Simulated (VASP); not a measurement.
# AlP (F-43m) in VASP: further runs, part 2 of 2

VASP 6.6.1. The steps go on from the part before.

## 3. G0W0 quasiparticle levels, PBE

POSCAR

```
AlP
1.0
    0.0000000000      2.7255000000      2.7255000000
    2.7255000000      0.0000000000      2.7255000000
    2.7255000000      2.7255000000      0.0000000000
P Al
1 1
Direct
    0.7500000000      0.7500000000      0.7500000000
    0.0000000000      0.0000000000      0.0000000000
```

INCAR.step1

```
SYSTEM = AlP
ALGO = Normal
EDIFF = 1E-8
ENCUT = 450
GGA = PE
ISMEAR = 0
LASPH = .True.
LCHARG = .False.
LREAL = .False.
LWAVE = .True.
NELM = 80
PREC = Accurate
SIGMA = 0.01
```

INCAR.step2

```
SYSTEM = AlP
ALGO = Exact
EDIFF = 1E-8
ENCUT = 450
GGA = PE
ISMEAR = 0
ISTART = 1
LASPH = .True.
LCHARG = .False.
LOPTICS = .True.
LREAL = .False.
LWAVE = .True.
NBANDS = 165
NELM = 1
PREC = Accurate
SIGMA = 0.01
```

INCAR.step3

```
SYSTEM = AlP
ALGO = EVGW0
EDIFF = 1E-8
ENCUT = 450
ENCUTGW = 200
GGA = PE
ISMEAR = 0
ISTART = 1
LASPH = .True.
LCHARG = .False.
LREAL = .False.
LWAVE = .False.
NBANDS = 165
NBANDSGW = 12
NELMGW = 1
NOMEGA = 48
PREC = Accurate
PRECFOCK = Fast
SIGMA = 0.01
```

KPOINTS

```
k-points
0
Gamma
  5 5 5
  0 0 0
```

Potentials or basis: VASP PAW PBE potentials, release 64 (P_GW, Al_GW).

On the command line:

```console
cat potpaw_PBE.64/P_GW/POTCAR potpaw_PBE.64/Al_GW/POTCAR > POTCAR
cp INCAR.step1 INCAR
mpirun -np 1 vasp_std > vasp.out
cp INCAR.step2 INCAR
mpirun -np 1 vasp_std > vasp.out
cp INCAR.step3 INCAR
mpirun -np 1 vasp_std > vasp.out
```

OUTCAR:

```text
SYSTEM = AlP
   EDIFF = 1E-8
   ENCUT = 450
   ENCUTGW = 200
   GGA = PE
   ISMEAR = 0
   ISTART = 1
   LASPH = .True.
   LREAL = .False.
   NELMGW = 1
   PREC = Accurate
   PRECFOCK = Fast

 Found     10 irreducible k-points:

 Following reciprocal coordinates:
            Coordinates               Weight
  0.000000  0.000000  0.000000      1.000000
  0.200000  0.000000  0.000000      8.000000
  0.400000  0.000000  0.000000      8.000000
  0.200000  0.200000  0.000000      6.000000
  0.400000  0.200000  0.000000     24.000000
 -0.400000  0.200000  0.000000     24.000000
   k-points           NKPTS =     10   k-points in BZ     NKDIM =    125   number of bands    NBANDS=    165
   number of dos      NEDOS =    301   number of ions     NIONS =      2
   total plane-waves  NPLWV =  21952
   dimension x,y,z NGX =    28 NGY =   28 NGZ =   28
   dimension x,y,z NGXF=    56 NGYF=   56 NGZF=   56
   ions per type =               1   1
   NGX,Y,Z   is equivalent  to a cutoff of  12.08, 12.08, 12.08 a.u.
   NGXF,Y,Z  is equivalent  to a cutoff of  24.15, 24.15, 24.15 a.u.
 SYSTEM =  AlP
   PREC   = accura    normal or accurate (medium, high low for compatibility)
   ISTART =      1    job   : 0-new  1-cont  2-samecut
   ICHARG =      0    charge: 1-file 2-atom 10-const
   ISPIN  =      1    spin polarized calculation?
   LNONCOLLINEAR =      F non collinear calculations
   LSORBIT =      F    spin-orbit coupling
   LASPH  =      T    aspherical Exc in radial PAW
   ENCUT  =  450.0 eV  33.07 Ry    5.75 a.u.   6.67  6.67  6.67*2*pi/ulx,y,z
   NELM   =     60;   NELMIN=  2; NELMDL=  0     # of ELM steps
   EDIFF  = 0.1E-07   stopping-criterion for ELM
   LREAL  =      F    real-space projection
   EDIFFG = 0.1E-06   stopping-criterion for IOM
   NSW    =      0    number of steps for IOM
   IBRION =     -1    ionic relax: 0-MD 1-quasi-New 2-CG
[... 15 lines left out ...]
     AMIX_MAG =   1.60;   BMIX_MAG =  1.00
  volume/ion in A,a.u.               =      20.25       136.63
  Fermi-wavevector in a.u.,A,eV,Ry     =   0.953488  1.801831 12.369596  0.909140
  Thomas-Fermi vector in A             =   2.082148
   LORBIT       =      0    0 simple, 1 ext, 2 COOP (PROOUT), +10 PAW based schemes
   GGA     = PE    functional components
   LHFCALC =     T    Hartree Fock is set to
   PRECFOCK=fast      Normal, Fast or Accurate (Low or Medium for compatibility)
   ENCUT4O =  -1.0   cutoff for four orbital integrals eV
   NKREDX  =     1    reduce k-point grid by
   NKREDY  =     1    reduce k-point grid by
   NKREDZ  =     1    reduce k-point grid by
   AEXX    =    1.0000 exact exchange contribution
   HFSCREEN=    0.0000 screening length (either q_TF or 0.3 A-1)
   HFSCREENC=   0.0000 screening length for correlation (either q_TF or 0.3 A-1)
   ENCUTFOCK=  -1.0 apply spherical cutoff to Coloumb kernel
   IVDW    =     0    specifies the selected vdW correction
   LEPSILON=     F    determine dielectric tensor
   LRPA    =     F    only Hartree local field effects (RPA)
   LRPAFORCE           =     F    calculate RPA forces
   ENCUTGW             = 200.0    cutoff for response function in eV
   ENCUTGWSOFT         = 160.0    soft cutoff for Coulomb kernel in GW response function in eV
   ENCUTLF             =  -1.0    cutoff for local field effects
   NELMGW              =     1    number of iterations in solving QP/BSE equation
   NELMHF              =     1    number of iterations in the inner HF iteration
   NKREDLFX            =     1    NKREDLFY  =   1   NKREDLFZ  =   1
 non-spin polarized calculation
 Gauss-broadening in eV      SIGMA  =   0.01
  energy-cutoff  :      450.00
  volume of cell :       40.49
 maximum number of plane-waves:       893
  NGX = 16; NGY = 16; NGZ = 16
   NGX = 13   NGY = 13   NGZ = 13
 maximum number of plane-waves:       274

 QP shifts <psi_nk| G(iteration)W_0 |psi_nk>: iteration 1
 for sc-GW calculations column KS-energies equals QP-energies in previous step
 and V_xc(KS)=  KS-energies - (<T + V_ion + V_H > + <T+V_H+V_ion>^1  + <V_x>^1)

 k-point   1 :       0.0000    0.0000    0.0000
  band No.  KS-energies  QP-energies   sigma(KS)   V_xc(KS)     V^pw_x(r,r')   Z            occupation Imag(sigma)

      1      -7.6183      -8.2433     -12.0373     -11.0822     -18.4341       0.6544       2.0000       1.2060
      2       3.9200       3.1893     -12.9366     -11.9730     -14.0417       0.7584       2.0000       0.0480
      3       3.9200       3.1893     -12.9366     -11.9730     -14.0417       0.7584       2.0000       0.0480
      4       3.9200       3.1893     -12.9366     -11.9730     -14.0417       0.7584       2.0000       0.0480
      5       7.2601       7.5011      -9.8368     -10.1508      -5.5839       0.7676       0.0000      -0.0809
      6       8.4772       8.7814      -9.2712      -9.6721      -4.9030       0.7587       0.0000      -0.0901
      7       8.4772       8.7814      -9.2712      -9.6721      -4.9030       0.7587       0.0000      -0.0901
      8       8.4772       8.7814      -9.2712      -9.6721      -4.9030       0.7587       0.0000      -0.0901
      9      12.7309      13.0823      -9.4756      -9.9491      -4.1786       0.7422       0.0000      -0.1972
     10      12.7309      13.0823      -9.4756      -9.9491      -4.1786       0.7422       0.0000      -0.1972
     11      14.2424      14.2106      -7.8565      -7.8142      -2.3120       0.7517       0.0000      -0.3440
     12      16.2018      16.1731      -8.0895      -8.0511      -2.1150       0.7468       0.0000      -0.5956
[... 68 lines left out ...]
      1      -5.6824      -6.2865     -12.7772     -11.9050     -18.4643       0.6926       2.0000       0.9054
      2      -1.2659      -2.0370     -11.2924     -10.1865     -14.4921       0.6973       2.0000       0.2052
      3       1.3293       0.5484     -11.7728     -10.7085     -13.7055       0.7337       2.0000       0.0743
      4       2.7666       1.9935     -12.4632     -11.4319     -13.9463       0.7496       2.0000       0.0537
      5       7.2634       7.4606      -8.8602      -9.1157      -4.7644       0.7721       0.0000      -0.0812
      6       9.4011       9.6234      -9.6837      -9.9783      -5.0966       0.7546       0.0000      -0.1030
      7      10.0208      10.2950      -9.2350      -9.6010      -4.4013       0.7493       0.0000      -0.1263
      8      11.9901      12.2378      -9.9969     -10.3354      -4.5744       0.7321       0.0000      -0.2047
      9      13.5210      13.7668      -9.5643      -9.8982      -3.8800       0.7360       0.0000      -0.3046
     10      13.8087      13.9432      -9.1097      -9.2939      -3.1693       0.7301       0.0000      -0.3583
     11      16.5316      16.5490      -8.4412      -8.4643      -2.5301       0.7550       0.0000      -0.5426
     12      18.7700      19.0026     -10.2967     -10.6155      -3.4521       0.7293       0.0000      -0.8033

 [... further k-points ...]
```

OUTCAR.step1:

```text
SYSTEM = AlP
   EDIFF = 1E-8
   ENCUT = 450
   GGA = PE
   ISMEAR = 0
   LASPH = .True.
   LREAL = .False.
[... 176 lines left out ...]
      4.08825      4.08825      4.08825         0.000000      0.000000      0.000000
      0.00000      0.00000      0.00000        -0.000000     -0.000000     -0.000000
 -----------------------------------------------------------------------------------
    total drift:                                0.000000      0.000000      0.000000

  FREE ENERGIE OF THE ION-ELECTRON SYSTEM (eV)
  ---------------------------------------------------
  free  energy   TOTEN  =       -10.3431731897 eV

  energy  without entropy=      -10.3431731897  energy(sigma->0) =      -10.34317319
```

It took 2.9 min on 1 thread of Intel Xeon Platinum 8559C (Emerald Rapids), shared host; peak memory 0.61 GiB.

These settings aren't checked as converged: the numbers below hold their error.

Results:

```yaml
Band_gap_on_the_k_mesh_mean-field_level: 1.81 eV, indirect (least direct gap 3.34 eV)
Quasiparticle_gap: 2.62 eV
Least_direct_quasiparticle_gap: 4.31 eV
```

Caveat: bands, screening cutoff and mesh are small and nothing is extrapolated, so the quasiparticle values aren't converged; an odd mesh through Γ misses points on the zone boundary, where band edges often lie.

## 4. G0W0 quasiparticle levels, PBE

POSCAR is that of step 3.

INCAR.step1 is that of step 3.

INCAR.step2, as its differences from that of step 3:

```diff
@@ -12,3 +12,3 @@
 LWAVE = .True.
-NBANDS = 165
+NBANDS = 16
 NELM = 1
```

INCAR.step3, as its differences from that of step 3:

```diff
@@ -4,3 +4,3 @@
 ENCUT = 450
-ENCUTGW = 200
+ENCUTGW = 100
 GGA = PE
@@ -12,3 +12,3 @@
 LWAVE = .False.
-NBANDS = 165
+NBANDS = 16
 NBANDSGW = 12
```

KPOINTS

```
k-points
0
Gamma
  3 3 3
  0 0 0
```

Potentials or basis: VASP PAW PBE potentials, release 64 (P_GW, Al_GW).

On the command line:

```console
cat potpaw_PBE.64/P_GW/POTCAR potpaw_PBE.64/Al_GW/POTCAR > POTCAR
cp INCAR.step1 INCAR
mpirun -np 1 vasp_std > vasp.out
cp INCAR.step2 INCAR
mpirun -np 1 vasp_std > vasp.out
cp INCAR.step3 INCAR
mpirun -np 1 vasp_std > vasp.out
```

OUTCAR:

```text
SYSTEM = AlP
   EDIFF = 1E-8
   ENCUT = 450
   ENCUTGW = 100
   GGA = PE
   ISMEAR = 0
   ISTART = 1
   LASPH = .True.
   LREAL = .False.
   NELMGW = 1
   PREC = Accurate
   PRECFOCK = Fast

 Found      4 irreducible k-points:

 Following reciprocal coordinates:
            Coordinates               Weight
  0.000000  0.000000  0.000000      1.000000
  0.333333  0.000000  0.000000      8.000000
  0.333333  0.333333  0.000000      6.000000
 -0.333333  0.333333  0.000000     12.000000
   k-points           NKPTS =      4   k-points in BZ     NKDIM =     27   number of bands    NBANDS=     16
   number of dos      NEDOS =    301   number of ions     NIONS =      2
   total plane-waves  NPLWV =  21952
   dimension x,y,z NGX =    28 NGY =   28 NGZ =   28
   dimension x,y,z NGXF=    56 NGYF=   56 NGZF=   56
   ions per type =               1   1
   NGX,Y,Z   is equivalent  to a cutoff of  12.08, 12.08, 12.08 a.u.
   NGXF,Y,Z  is equivalent  to a cutoff of  24.15, 24.15, 24.15 a.u.
 SYSTEM =  AlP
   PREC   = accura    normal or accurate (medium, high low for compatibility)
   ISTART =      1    job   : 0-new  1-cont  2-samecut
   ICHARG =      0    charge: 1-file 2-atom 10-const
   ISPIN  =      1    spin polarized calculation?
   LNONCOLLINEAR =      F non collinear calculations
   LSORBIT =      F    spin-orbit coupling
   LASPH  =      T    aspherical Exc in radial PAW
   ENCUT  =  450.0 eV  33.07 Ry    5.75 a.u.   6.67  6.67  6.67*2*pi/ulx,y,z
   NELM   =     60;   NELMIN=  2; NELMDL=  0     # of ELM steps
   EDIFF  = 0.1E-07   stopping-criterion for ELM
   LREAL  =      F    real-space projection
   EDIFFG = 0.1E-06   stopping-criterion for IOM
   NSW    =      0    number of steps for IOM
   IBRION =     -1    ionic relax: 0-MD 1-quasi-New 2-CG
   NFREE  =      0    steps in history (QN), initial steepest desc. (CG)
   ISIF   =      0    stress and relaxation
   ISYM   =      3    0-nonsym 1-usesym 2-fastsym
   POTIM  = 0.5000    time-step for ionic-motion
   TEBEG  =    0.0;   TEEND  =   0.0 temperature during run
   PSTRESS=    0.0 pullay stress
   NELECT =       8.0000    total number of electrons
   NUPDOWN=      -1.0000    fix difference up-down
   EMIN   =  10.00;   EMAX   =-10.00  energy-range for DOS
   EFERMI =   0.00;   METHOD = LEGACY
   ISMEAR =     0;   SIGMA  =   0.01  broadening in eV -4-tet -1-fermi 0-gaus
   EFERMI_NEDOS =   21; number of points for ismear=-14 and -15
   IALGO  =     38    algorithm
   IMIX   =      4    mixing-type and parameters
     AMIX     =   0.40;   BMIX     =  1.00
     AMIX_MAG =   1.60;   BMIX_MAG =  1.00
  volume/ion in A,a.u.               =      20.25       136.63
  Fermi-wavevector in a.u.,A,eV,Ry     =   0.953488  1.801831 12.369596  0.909140
  Thomas-Fermi vector in A             =   2.082148
   LORBIT       =      0    0 simple, 1 ext, 2 COOP (PROOUT), +10 PAW based schemes
   GGA     = PE    functional components
   LHFCALC =     T    Hartree Fock is set to
   PRECFOCK=fast      Normal, Fast or Accurate (Low or Medium for compatibility)
   ENCUT4O =  -1.0   cutoff for four orbital integrals eV
   NKREDX  =     1    reduce k-point grid by
   NKREDY  =     1    reduce k-point grid by
   NKREDZ  =     1    reduce k-point grid by
   AEXX    =    1.0000 exact exchange contribution
   HFSCREEN=    0.0000 screening length (either q_TF or 0.3 A-1)
   HFSCREENC=   0.0000 screening length for correlation (either q_TF or 0.3 A-1)
   ENCUTFOCK=  -1.0 apply spherical cutoff to Coloumb kernel
   IVDW    =     0    specifies the selected vdW correction
   LEPSILON=     F    determine dielectric tensor
   LRPA    =     F    only Hartree local field effects (RPA)
   LRPAFORCE           =     F    calculate RPA forces
   ENCUTGW             = 100.0    cutoff for response function in eV
   ENCUTGWSOFT         =  80.0    soft cutoff for Coulomb kernel in GW response function in eV
   ENCUTLF             =  -1.0    cutoff for local field effects
   NELMGW              =     1    number of iterations in solving QP/BSE equation
   NELMHF              =     1    number of iterations in the inner HF iteration
   NKREDLFX            =     1    NKREDLFY  =   1   NKREDLFZ  =   1
 non-spin polarized calculation
 Gauss-broadening in eV      SIGMA  =   0.01
  energy-cutoff  :      450.00
  volume of cell :       40.49
 maximum number of plane-waves:       893
 NGX is ok and might be reduce to    28
  NGX = 16; NGY = 16; NGZ = 16
   NGX = 13   NGY = 13   NGZ = 13
 maximum number of plane-waves:        92
 NGX is ok and might be reduce to    14

 QP shifts <psi_nk| G(iteration)W_0 |psi_nk>: iteration 1
 for sc-GW calculations column KS-energies equals QP-energies in previous step
 and V_xc(KS)=  KS-energies - (<T + V_ion + V_H > + <T+V_H+V_ion>^1  + <V_x>^1)

 k-point   1 :       0.0000    0.0000    0.0000
  band No.  KS-energies  QP-energies   sigma(KS)   V_xc(KS)     V^pw_x(r,r')   Z            occupation Imag(sigma)

      1      -7.5325      -7.5647     -11.1088     -11.0661     -18.3884       0.7555       2.0000       1.5437
      2       4.0186       4.1870     -11.7679     -11.9873     -14.4720       0.7676       2.0000       0.0854
      3       4.0186       4.1870     -11.7679     -11.9873     -14.4720       0.7676       2.0000       0.0854
      4       4.0186       4.1870     -11.7679     -11.9873     -14.4720       0.7676       2.0000       0.0854
      5       7.3455       8.3598      -8.8166     -10.1275      -5.2000       0.7737       0.0000      -0.0895
      6       8.5126       9.6472      -8.1803      -9.6479      -4.7204       0.7732       0.0000      -0.1030
      7       8.5126       9.6472      -8.1803      -9.6479      -4.7204       0.7732       0.0000      -0.1030
      8       8.5126       9.6472      -8.1803      -9.6479      -4.7204       0.7732       0.0000      -0.1030
      9      12.7747      14.2814      -7.9697      -9.9378      -4.1382       0.7656       0.0000      -0.1847
     10      12.7747      14.2814      -7.9697      -9.9378      -4.1382       0.7656       0.0000      -0.1847
     11      14.2953      15.1767      -6.6324      -7.7231      -2.1975       0.8081       0.0000      -0.4276
     12      16.2347      17.2450      -6.6835      -7.9861      -2.0547       0.7756       0.0000      -0.6249

 k-point   2 :       0.3333    0.0000    0.0000
  band No.  KS-energies  QP-energies   sigma(KS)   V_xc(KS)     V^pw_x(r,r')   Z            occupation Imag(sigma)

      1      -6.4231      -6.3691     -11.3646     -11.4445     -18.3317       0.6762       2.0000       1.1729
      2      -0.3697      -0.5386     -10.6955     -10.4656     -14.3445       0.7345       2.0000       0.2128
      3       3.3930       3.4966     -11.5731     -11.7084     -14.3647       0.7660       2.0000       0.0904
      4       3.3930       3.4966     -11.5731     -11.7084     -14.3647       0.7660       2.0000       0.0904
      5       7.0417       8.0479      -8.3589      -9.6493      -4.9779       0.7798       0.0000      -0.0835
      6       8.9975      10.1235      -7.9942      -9.4455      -4.4446       0.7758       0.0000      -0.1137
      7       8.9975      10.1235      -7.9942      -9.4455      -4.4446       0.7758       0.0000      -0.1137
      8      11.9581      12.9353      -8.2122      -9.5116      -3.9971       0.7521       0.0000      -0.2431
      9      13.0822      14.4262      -7.9733      -9.7322      -3.9048       0.7641       0.0000      -0.2685
     10      13.0822      14.4262      -7.9733      -9.7322      -3.9048       0.7641       0.0000      -0.2685
     11      14.3335      15.3375      -7.0395      -8.3012      -2.6728       0.7958       0.0000      -0.4087
     12      19.3092      20.8508      -7.1192      -9.1573      -2.4778       0.7564       0.0000      -0.7723

 k-point   3 :       0.3333    0.3333    0.0000
  band No.  KS-energies  QP-energies   sigma(KS)   V_xc(KS)     V^pw_x(r,r')   Z            occupation Imag(sigma)

      1      -6.0259      -5.9757     -11.5023     -11.5766     -18.3027       0.6753       2.0000       1.0583
      2      -0.0355      -0.1290     -11.0331     -10.9059     -14.6450       0.7353       2.0000       0.2030
      3       2.2577       2.2307     -11.1725     -11.1367     -14.1656       0.7556       2.0000       0.1086
      4       2.2577       2.2307     -11.1725     -11.1367     -14.1656       0.7556       2.0000       0.1086
      5       6.1650       6.9292      -7.6334      -8.6047      -4.3766       0.7869       0.0000      -0.0767
      6       7.1497       8.0550      -7.8030      -8.9580      -4.4708       0.7837       0.0000      -0.0830
      7      12.4416      13.8096      -8.6000     -10.4213      -4.4706       0.7511       0.0000      -0.2518
      8      12.4416      13.8096      -8.6000     -10.4213      -4.4706       0.7511       0.0000      -0.2518
      9      13.6936      15.0978      -8.8076     -10.6444      -4.5671       0.7645       0.0000      -0.3114
     10      14.8508      16.4356      -8.0211     -10.1043      -3.8651       0.7607       0.0000      -0.3597
     11      18.3876      19.9721      -7.8607      -9.9633      -2.9702       0.7536       0.0000      -0.7963
     12      18.3876      19.9721      -7.8607      -9.9633      -2.9702       0.7536       0.0000      -0.7963

 k-point   4 :      -0.3333    0.3333    0.0000
  band No.  KS-energies  QP-energies   sigma(KS)   V_xc(KS)     V^pw_x(r,r')   Z            occupation Imag(sigma)

      1      -5.3117      -5.2312     -11.9372     -12.0561     -18.5217       0.6780       2.0000       0.9330
      2      -0.9402      -1.1240     -10.6689     -10.4171     -14.5550       0.7300       2.0000       0.2375
      3       0.4339       0.2530     -10.4007     -10.1583     -13.5865       0.7464       2.0000       0.1628
      4       2.5228       2.5337     -11.2622     -11.2765     -14.1946       0.7585       2.0000       0.1025
      5       6.7839       7.6185      -7.7205      -8.7830      -4.3897       0.7855       0.0000      -0.0814
      6      10.4000      11.5508      -8.5543     -10.0455      -4.9274       0.7717       0.0000      -0.1497
      7      11.5511      12.7891      -8.2087      -9.8324      -4.1493       0.7625       0.0000      -0.2195
      8      11.8214      13.1966      -8.8569     -10.6622      -5.0235       0.7618       0.0000      -0.1953
      9      12.9114      14.3135      -7.9799      -9.8046      -4.0419       0.7684       0.0000      -0.2527
     10      12.9183      14.0107      -7.8720      -9.3301      -3.2712       0.7492       0.0000      -0.3307
     11      19.2473      20.6889      -6.8780      -8.7317      -2.4092       0.7777       0.0000      -0.7539
     12      19.7016      21.1272      -6.9096      -8.7127      -2.3057       0.7906       0.0000      -0.8645
```

Run time: 20 s. Hardware: 1 thread of Intel Xeon Platinum 8559C (Emerald Rapids), shared host; peak memory 0.24 GiB.

The run converged, but some of its settings lie outside the range that counts as converged, so its numbers aren't taken as properties of the crystal.

Results:

| Property | Result |
| --- | --- |
| Band gap on the k mesh, mean-field level | 2.15 eV, indirect (least direct gap 3.33 eV) |
| Quasiparticle gap | 2.74 eV |
| Least direct quasiparticle gap | 4.17 eV |

Caveat: the k mesh is coarse (spacing up to 0.67 Å⁻¹), so the values aren't converged; bands, screening cutoff and mesh are small and nothing is extrapolated, so the quasiparticle values aren't converged; an odd mesh through Γ misses points on the zone boundary, where band edges often lie.
